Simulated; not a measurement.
# Cu2O (Cuprite) (Pn-3m): further runs

One crystal, Cu2O (Cuprite), is run at these levels: PBE; tasks: band structure.

Program: an electronic-structure code. These are calculated values, not measurements. Logs are shortened: lines on timing, memory, paths and dates and some standing lists are left out, and cuts for length are marked.

**What was measured.**

From “Importance of surface oxygen vacancies for ultrafast hot carrier relaxation and transport in Cu2O”, 2021, arxiv:2103.03167, for a bulk crystal of Cu2O: band gap 2.17 eV (direct).

How close the calculation comes is told below.

## 1. The crystal as given

Symmetry: Pn-3m, No. 224, cubic system. Conventional cell: a = 4.260 Å, b = 4.260 Å, c = 4.260 Å, α = 90.00°, β = 90.00°, γ = 90.00°. Cu (site symmetry -3m) has 2 O at 1.84 Å as nearest neighbours. O (site symmetry -43m) is surrounded by 4 Cu at 1.84 Å.

## 2. Band structure, PBE

Input file input.yaml:

```yaml
crystal:
  lattice:
    - [4.26, 0.0, 0.0]
    - [0.0, 4.26, 0.0]
    - [0.0, 0.0, 4.26]
  atoms:
    - { symbol: Cu, position: [0.75, 0.25, 0.75] }
    - { symbol: Cu, position: [0.75, 0.75, 0.25] }
    - { symbol: Cu, position: [0.25, 0.75, 0.75] }
    - { symbol: Cu, position: [0.25, 0.25, 0.25] }
    - { symbol: O, position: [0.5, 0.5, 0.5] }
    - { symbol: O, position: [0.0, 0.0, 0.0] }
hamiltonian:
  xc: pbe
  pseudopotentials: { kind: paw, source: dft }
kpoints:
  mp_grid: { grid: [6, 6, 6] }
  band_path:
    path:
      - [[0.0, 0.0, 0.0], [0.0, 0.5, 0.0], [0.5, 0.5, 0.0], [0.0, 0.0, 0.0], [0.5, 0.5, 0.5], [0.0, 0.5, 0.0]]
      - [[0.5, 0.5, 0.0], [0.5, 0.5, 0.5]]
    npoints: 14
scf:
  occupations: { method: fermi_dirac, width: 0.05 }
  n_extra_bands: 15
output:
  forces: true
  stress: true
  eigenvalues: true
  fatbands: false
```

Potentials or basis: built-in PAW earlier set.

The run is started by

```
$ dft run input.yaml --threads 2 --pin off --max-ram 5632MiB --backend cpu --events-out ev --progress --plain --runs-dir out
```

Output:

```text
Warning: RAYON_NUM_THREADS=2 ignored (pool sized by the plan → 2); use --threads N
scf.n_extra_bands = 15 over 44 filled bands (N_el = 88.0): the run solves 59 bands
Engine: dft, x86_64-unknown-linux-gnu
Pseudopotentials: kind: paw
Pseudopotential: Cu, paw, valence charge 19, recommended cutoff 700 eV (normal), Cu.paw
Pseudopotential: O, paw, valence charge 6, recommended cutoff 930 eV (normal), O.paw
Functional definition: PBE
  parameter kappa = 0.804
  parameter beta = 0.06672455060314922
  exchange = pbe_x(kappa = kappa, mu = beta*pi^2/3)
  correlation = pbe_c(beta = beta)
Crystal: 6 atoms, lattice volume = 77.309 Å³
Basis set: ecut = 930 eV, 4945 PW (Γ), exchange–correlation on 96×96×96 points (8 copies of the dense FFT grid, shifted against one another)
Bands: 59, of which v1, the nominal top of the filled ones, is band 44 counted from 1 (43 counted from 0)
Symmetry: 48 space group operations
Space group: Pn-3m (ITA 224), of the structure as read, at distance tolerance 4.3e-5 Å
k-points: 20 of 216
Non-local potential: Cu, projectors of the file, l = 0: 3, l = 1: 3, l = 2: 3, l = 3: 1, l = 4: 1
Non-local potential: O, projectors of the file, l = 0: 2, l = 1: 2, l = 2: 1
PAW form: soft (Blöchl's): semilocal exchange-correlation on the pseudo side does not see the compensation charge
PAW one-centre angular grid: Cu, 590 points (default); XC on 64 Gauss nodes
PAW one-centre angular grid: O, 110 points (default); XC on 64 Gauss nodes
Initial density: superposition of atomic densities (chi_scale 0.1, normalization cell, long waves kept (reshape's long-wave potential 0.00 eV rms))
Initial wavefunctions: pseudopotential atomic-orbital guess
Functional: x = pbe(κ = 0.804, μ = 0.2195149727645171), c = pbe(β = 0.06672455060314922)
SCF iter   1: F=—  HF=-27633.093098 eV  |F-HF|=—  |Δ(HF+E_count)|=         —  Δρ=6.34e-2  dr2=1.70e0  ethr=3.10e-3  ⟨swp⟩=5.5  Hψ=4245  notcnv=0  defer=39
preconditioner: auto → Resta (q_TF=auto, 2.788 Å⁻¹)  ε∞=7.1  [insulator: Δε(μ)=0.565 eV  Ē_g=12.810 eV  σ=0.050 eV  W_gap=0.99  n_scr=26 (ndim 8)  ℏωp=31.6 eV  f_vac=0.003  D(μ)=0.00/eV (n_scr^D=0)  ε∞_Penn≈7.1]
SCF iter   2: F=—  HF=-27632.860224 eV  |F-HF|=—  |Δ(HF+E_count)|=   2.33e-1  Δρ=2.94e-2  dr2=3.47e-1  ethr=1.94e-3  ⟨swp⟩=2.5  Hψ=1518  notcnv=0  defer=157
SCF iter   3: F=—  HF=-27632.823180 eV  |F-HF|=—  |Δ(HF+E_count)|=   3.70e-2  Δρ=5.86e-3  dr2=1.91e-2  ethr=3.95e-4  ⟨swp⟩=2.4  Hψ=1754  notcnv=0  defer=158
SCF iter   4: F=—  HF=-27632.821445 eV  |F-HF|=—  |Δ(HF+E_count)|=   1.74e-3  Δρ=1.80e-3  dr2=1.93e-3  ethr=2.17e-5  ⟨swp⟩=2.5  Hψ=2003  notcnv=0  defer=162
SCF iter   5: F=—  HF=-27632.821703 eV  |F-HF|=—  |Δ(HF+E_count)|=   2.58e-4  Δρ=4.15e-4  dr2=1.34e-4  ethr=2.19e-6  ⟨swp⟩=2.9  Hψ=1962  notcnv=0  defer=162
SCF iter   6: F=—  HF=-27632.821739 eV  |F-HF|=—  |Δ(HF+E_count)|=   3.52e-5  Δρ=8.19e-5  dr2=3.59e-6  ethr=1.52e-7  ⟨swp⟩=2.0  Hψ=1531  notcnv=0  defer=162
SCF iter   7: F=—  HF=-27632.821630 eV  |F-HF|=—  |Δ(HF+E_count)|=   1.09e-4  Δρ=2.13e-5  dr2=1.73e-7  ethr=4.08e-9  ⟨swp⟩=2.0  Hψ=1567  notcnv=0  defer=162
SCF iter   8: F=-27632.821630 eV  HF=-27632.821630 eV  |F-HF|=6.13e-9  |Δ(HF+E_count)|=   3.84e-8  Δρ=4.64e-6  dr2=1.77e-8  ethr=1.14e-10  ⟨swp⟩=10.3  Hψ=5907  notcnv=0
SCF 1 converged in 8 iterations: F = -27632.821630 eV  dr2 = 1.77e-8
NSCF: frozen V_eff on 86 k-points
SCF converged after 8 iterations
Free energy (F): -27632.821630 eV
Harris-Foulkes:  -27632.821630 eV  (|F-HF|=6.13e-9)
Internal energy: -27632.821548 eV  (E = F + TS)
E sigma→0 (E₀):  -27632.821589 eV
Entropy (-TS):   -0.000082 eV (-0.014 meV/atom)
Fermi energy:    11.539835 eV
--- Per-component energies (eV) ---
  E_band       = -1811.002023
  E_kinetic    = 2721.217053
  E_local      = -21371.184853  (includes V_loc(G=0)·N_el)
  E_nonlocal   = 2111.868201
  E_hartree    = 7910.958441
  E_xc         = -702.791565
  E_vxc        = -912.524226  (∫ρ·V_xc dr)
  E_paw        = -6052.630228  (= ΣΔE_a)
  E_vpaw       = -182.280020  (= ΣTr[D̂ρ^β])
  E_aug_tail   = 0.000553  (compensation charges beyond the density's cutoff)
  E_ewald      = -12250.259150
  E_smearing   = -0.000082  (= −TS)
  E_closure    = -0.000000  (closes the sum)
  Σ components = -27632.821630   (vs F -27632.821630, Δ=0.00e0)
--- Forces (eV/Å), atoms counted from 1 ---
  atom   1  Cu     0.00000000    -0.00000000     0.00000000
  atom   2  Cu     0.00000000    -0.00000000     0.00000000
  atom   3  Cu     0.00000000    -0.00000000    -0.00000000
  atom   4  Cu     0.00000000    -0.00000000     0.00000000
  atom   5  O      0.00000000     0.00000000     0.00000000
  atom   6  O      0.00000000     0.00000000     0.00000000
  max |Σ_I F_I| component: 9.25e-18 eV/Å
--- Stress (GPa, compression-positive) ---
        3.219247       0.000000       0.000000
        0.000000       3.219247       0.000000
        0.000000       0.000000       3.219247
  P = ⅓ Tr σ = 3.2192 GPa (32.192 kbar)
--- Band table (eV; the first three rows and the last of 20) ---
  k-point 0: bands = ["-100.8472", "-100.8456", "-100.8456", "-100.8456", "-58.3985", "-58.3845", "-58.3845", "-58.3845", "-58.1703", "-58.1703", "-58.1627", "-58.1627", "-58.1627", "-58.1593", "-58.1593", "-58.1593", "-8.9899", "-8.2391", "3.9261", "3.9261", "3.9261", "6.3211", "6.3652", "6.3652", "6.3652", "8.1950", "8.1950", "8.3248", "8.3248", "8.3248", "9.2082", "9.2082", "9.3225", "9.3225", "9.3225", "9.4663", "9.4663", "9.4663", "9.6618", "9.6618", "9.6618", "11.2225", "11.2225", "11.2225", "11.7608", "12.4308", "12.4308", "19.1358", "19.1358", "19.1358", "20.5043", "20.5043", "20.5043", "21.7295", "23.8806", "23.8806", "23.8806", "23.9088", "23.9088"]
  k-point 1: bands = ["-100.8471", "-100.8457", "-100.8456", "-100.8456", "-58.3975", "-58.3854", "-58.3844", "-58.3844", "-58.1698", "-58.1696", "-58.1632", "-58.1625", "-58.1625", "-58.1601", "-58.1595", "-58.1595", "-8.9390", "-8.2884", "3.9955", "4.0288", "4.0288", "5.7681", "6.1065", "6.1065", "6.7824", "8.2440", "8.3260", "8.3538", "8.5162", "8.5162", "9.1957", "9.2279", "9.2632", "9.3599", "9.3599", "9.3721", "9.5217", "9.5217", "9.5268", "9.6383", "9.6383", "10.3564", "11.1542", "11.1542", "11.9998", "12.8689", "13.3497", "18.6657", "19.0041", "19.0041", "19.1820", "19.9239", "19.9239", "22.7417", "23.7127", "24.0511", "24.6370", "24.6370", "25.5817"]
  k-point 2: bands = ["-100.8468", "-100.8460", "-100.8456", "-100.8456", "-58.3950", "-58.3880", "-58.3844", "-58.3844", "-58.1684", "-58.1676", "-58.1646", "-58.1621", "-58.1621", "-58.1621", "-58.1599", "-58.1599", "-8.8003", "-8.4242", "4.2129", "4.3047", "4.3047", "5.1356", "5.5954", "5.5954", "7.2391", "8.2301", "8.3945", "8.6289", "8.8369", "8.8369", "9.0090", "9.0814", "9.1666", "9.2819", "9.3111", "9.3111", "9.4361", "9.4825", "9.5636", "9.5636", "9.8159", "9.8159", "10.9714", "10.9714", "12.6502", "13.9502", "13.9574", "17.2142", "18.7416", "18.7416", "18.8596", "19.1639", "19.1639", "22.5142", "24.0503", "25.0051", "25.6549", "25.6549", "25.7397"]
  k-point 19: bands = ["-100.8461", "-100.8460", "-100.8460", "-100.8460", "-58.3990", "-58.3843", "-58.3843", "-58.3843", "-58.1696", "-58.1696", "-58.1696", "-58.1597", "-58.1597", "-58.1595", "-58.1595", "-58.1595", "-8.8114", "-8.3168", "4.0230", "4.0230", "4.0230", "5.4843", "5.4843", "5.4843", "7.9829", "7.9829", "7.9829", "8.6982", "8.6982", "8.9295", "8.9295", "8.9295", "9.2777", "9.2777", "9.2777", "9.4779", "9.4779", "9.4779", "9.6078", "9.6078", "10.2418", "10.6523", "10.6523", "10.6523", "13.6412", "13.6412", "13.6412", "16.0931", "16.0931", "16.0931", "18.2793", "18.8955", "25.1058", "25.1058", "26.1960", "26.1960", "26.1960", "27.4491", "27.4491"]
```

It took 40 s on 2 threads of Intel Xeon Platinum 8488C (Sapphire Rapids), shared host; peak memory 0.95 GiB.

What came out:

```
Free energy             : -27632.8216 eV
Pressure                : 3.2 GPa
Band gap on the k mesh  : 0.54 eV, direct
Band gap along the path : 0.54 eV, direct
```

Levels at the corners of the path, in eV from the valence-band top:
| point | band 42 | band 43 | band 44 | band 45 | band 46 | band 47 |
| --- | --- | --- | --- | --- | --- | --- |
| Γ | 0.00 | 0.00 | 0.00 | 0.54 | 1.21 | 1.21 |
| X | -1.20 | -0.39 | -0.39 | 2.25 | 2.25 | 4.21 |
| M | -1.21 | -0.66 | -0.66 | 1.90 | 1.90 | 3.83 |
| Γ | 0.00 | 0.00 | 0.00 | 0.54 | 1.21 | 1.21 |
| R | -0.57 | -0.57 | -0.57 | 2.42 | 2.42 | 2.42 |
| X | -1.20 | -0.39 | -0.39 | 2.25 | 2.25 | 4.21 |
| M | -1.21 | -0.66 | -0.66 | 1.90 | 1.90 | 3.83 |
| R | -0.57 | -0.57 | -0.57 | 2.42 | 2.42 | 2.42 |

## 3. Band structure, PBE

Edit input.yaml of step 2 so:

```diff
@@ -14,3 +14,3 @@
   xc: pbe
-  pseudopotentials: { kind: paw, source: dft }
+  pseudopotentials: { kind: nc }
 kpoints:
@@ -29,2 +29,2 @@
   eigenvalues: true
-  fatbands: false
+  fatbands: true
```

Potentials or basis: NC.

The run is started by

```
$ dft run input.yaml --threads 2 --pin off --max-ram 5632MiB --backend cpu --events-out ev --progress --plain --runs-dir out
```

Output:

```text
Warning: RAYON_NUM_THREADS=2 ignored (pool sized by the plan → 2); use --threads N
scf.n_extra_bands = 15 over 44 filled bands (N_el = 88.0): the run solves 59 bands
Engine: dft, x86_64-unknown-linux-gnu
Pseudopotentials: kind: nc
Pseudopotential: Cu, nc, valence charge 19, recommended cutoff 1251.723767 eV (normal), Cu.nc.paw
[... 54 lines left out ...]
  max |Σ_I F_I| component: 1.39e-17 eV/Å
--- Stress (GPa, compression-positive) ---
        3.416134       0.000000       0.000000
        0.000000       3.416134       0.000000
        0.000000       0.000000       3.416134
  P = ⅓ Tr σ = 3.4161 GPa (34.161 kbar)
--- Band table (eV; the first three rows and the last of 20) ---
  k-point 0: bands = ["-100.6954", "-100.6939", "-100.6939", "-100.6939", "-58.2820", "-58.2680", "-58.2680", "-58.2680", "-58.0046", "-58.0046", "-57.9970", "-57.9970", "-57.9970", "-57.9936", "-57.9936", "-57.9936", "-8.8652", "-8.1116", "4.0252", "4.0252", "4.0252", "6.4404", "6.4717", "6.4717", "6.4717", "8.3485", "8.3485", "8.4511", "8.4511", "8.4511", "9.3618", "9.3618", "9.4708", "9.4708", "9.4708", "9.5947", "9.5947", "9.5947", "9.8475", "9.8475", "9.8475", "11.3249", "11.3249", "11.3249", "11.8180", "12.5596", "12.5596", "19.2465", "19.2465", "19.2465", "20.6369", "20.6369", "20.6369", "21.8548", "24.0085", "24.0085", "24.0085", "24.0427", "24.0427"]
  k-point 1: bands = ["-100.6953", "-100.6940", "-100.6939", "-100.6939", "-58.2811", "-58.2690", "-58.2680", "-58.2680", "-58.0041", "-58.0039", "-57.9975", "-57.9968", "-57.9968", "-57.9943", "-57.9937", "-57.9937", "-8.8142", "-8.1612", "4.0959", "4.1272", "4.1272", "5.8834", "6.2126", "6.2126", "6.8904", "8.3974", "8.4504", "8.5085", "8.6519", "8.6519", "9.3462", "9.3816", "9.4109", "9.5017", "9.5017", "9.5021", "9.6554", "9.6554", "9.7084", "9.8182", "9.8182", "10.4740", "11.2547", "11.2547", "12.0611", "13.0002", "13.4601", "18.7845", "19.1164", "19.1164", "19.3157", "20.0557", "20.0557", "22.8640", "23.8449", "24.1780", "24.7639", "24.7639", "25.7144"]
  k-point 2: bands = ["-100.6950", "-100.6943", "-100.6939", "-100.6939", "-58.2785", "-58.2715", "-58.2680", "-58.2680", "-58.0027", "-58.0019", "-57.9989", "-57.9964", "-57.9964", "-57.9964", "-57.9942", "-57.9942", "-8.6750", "-8.2976", "4.3167", "4.4005", "4.4005", "5.2486", "5.7029", "5.7029", "7.3434", "8.3428", "8.5475", "8.7885", "8.9918", "8.9918", "9.1575", "9.2355", "9.3079", "9.4361", "9.4524", "9.4524", "9.5963", "9.6107", "9.7419", "9.7419", "9.9382", "9.9382", "11.0662", "11.0662", "12.7208", "14.0485", "14.0841", "17.3487", "18.8572", "18.8572", "18.9902", "19.2944", "19.2944", "22.6444", "24.1770", "25.1255", "25.7793", "25.7793", "25.8698"]
  k-point 19: bands = ["-100.6944", "-100.6942", "-100.6942", "-100.6942", "-58.2826", "-58.2679", "-58.2679", "-58.2679", "-58.0039", "-58.0039", "-58.0039", "-57.9940", "-57.9940", "-57.9938", "-57.9938", "-57.9938", "-8.6867", "-8.1894", "4.1227", "4.1227", "4.1227", "5.5947", "5.5947", "5.5947", "8.1080", "8.1080", "8.1080", "8.8238", "8.8238", "9.1063", "9.1063", "9.1063", "9.4128", "9.4128", "9.4128", "9.6114", "9.6114", "9.6114", "9.7956", "9.7956", "10.2953", "10.7826", "10.7826", "10.7826", "13.7624", "13.7624", "13.7624", "16.1927", "16.1927", "16.1927", "18.4031", "19.0244", "25.2353", "25.2353", "26.3328", "26.3328", "26.3328", "27.5704", "27.5704"]
```

Run time: 61 s. Hardware: 2 threads of Intel Xeon Platinum 8488C (Sapphire Rapids), shared host; peak memory 1.1 GiB.

What came out:

```
Free energy             : -21580.3968 eV
Pressure                : 3.4 GPa
Band gap on the k mesh  : 0.49 eV, direct
Band gap along the path : 0.49 eV, direct
```

Levels at the corners of the path, in eV from the valence-band top:
| point | band 41 | band 42 | band 43 | band 44 | band 45 | band 46 | band 47 | band 48 |
| --- | --- | --- | --- | --- | --- | --- | --- | --- |
| Γ | -1.48 | 0.00 | 0.00 | 0.00 | 0.49 | 1.23 | 1.23 | 7.92 |
| X | -1.18 | -1.18 | -0.41 | -0.41 | 2.23 | 2.23 | 4.24 | 4.24 |
| M | -1.19 | -1.19 | -0.66 | -0.66 | 1.91 | 1.91 | 3.82 | 3.82 |
| Γ | -1.48 | 0.00 | 0.00 | 0.00 | 0.49 | 1.23 | 1.23 | 7.92 |
| R | -1.03 | -0.54 | -0.54 | -0.54 | 2.44 | 2.44 | 2.44 | 4.87 |
| X | -1.18 | -1.18 | -0.41 | -0.41 | 2.23 | 2.23 | 4.24 | 4.24 |
| M | -1.19 | -1.19 | -0.66 | -0.66 | 1.91 | 1.91 | 3.82 | 3.82 |
| R | -1.03 | -0.54 | -0.54 | -0.54 | 2.44 | 2.44 | 2.44 | 4.87 |

## 4. Comparison with measurements

Step 2. A measured gap of Cu2O is 2.17 eV (direct; quoted in “Importance of surface oxygen vacancies for ultrafast hot carrier relaxation and transport in Cu2O”, 2021, arxiv:2103.03167); the calculated 0.54 eV misses it by -1.63 eV. So large a miss can be the level of theory's own, or it may mean another phase, state or a wrong row. The value is that of PBE, without temperature or zero-point motion. Semilocal functionals fall short of measured gaps as a rule.

Step 3. A measured gap of Cu2O is 2.17 eV (direct; quoted in “Importance of surface oxygen vacancies for ultrafast hot carrier relaxation and transport in Cu2O”, 2021, arxiv:2103.03167); the calculated 0.49 eV misses it by -1.68 eV. So large a miss can be the level of theory's own, or it may mean another phase, state or a wrong row. The value is that of PBE, without temperature or zero-point motion. Semilocal functionals fall short of measured gaps as a rule.
